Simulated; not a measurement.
HfB2:

```xyz
3
Lattice="3.1400 0.0000 0.0000 -1.5700 2.7193 0.0000 0.0000 0.0000 3.4800" Properties=species:S:1:pos:R:3 pbc="T T T"
Hf    0.0000    0.0000    0.0000
B     1.5700    0.9064    1.7400
B     0.0000    1.8129    1.7400
```

Base run:

| Quantity | Value |
| --- | --- |
| Program | unnamed code |
| Functional | LDA |
| Potentials or basis | all-electron LAPW, scalar-relativistic |
| Cutoff | 263 eV (chosen from the basis error) |
| Basis error allowed | 0.002 eV/atom |
| k mesh | 10 × 10 × 8 |
| Occupations | fermi-dirac, width 0.05 eV |
| Spin | no spin polarisation |

Its results: pressure -10.1 GPa.

**Question.** The run is repeated on the same cell with these changes: functional from LDA to r2SCAN. What comes out?

**Answer.** Pressure -0.6 GPa.

Timing: of two timed runs behind this (inputs of 3 atoms), the shorter took 10 s of wall time and the longer 12 s, on 2 threads of Arm Neoverse V1. The hosts were shared, so the times are rough. The program was a development build.
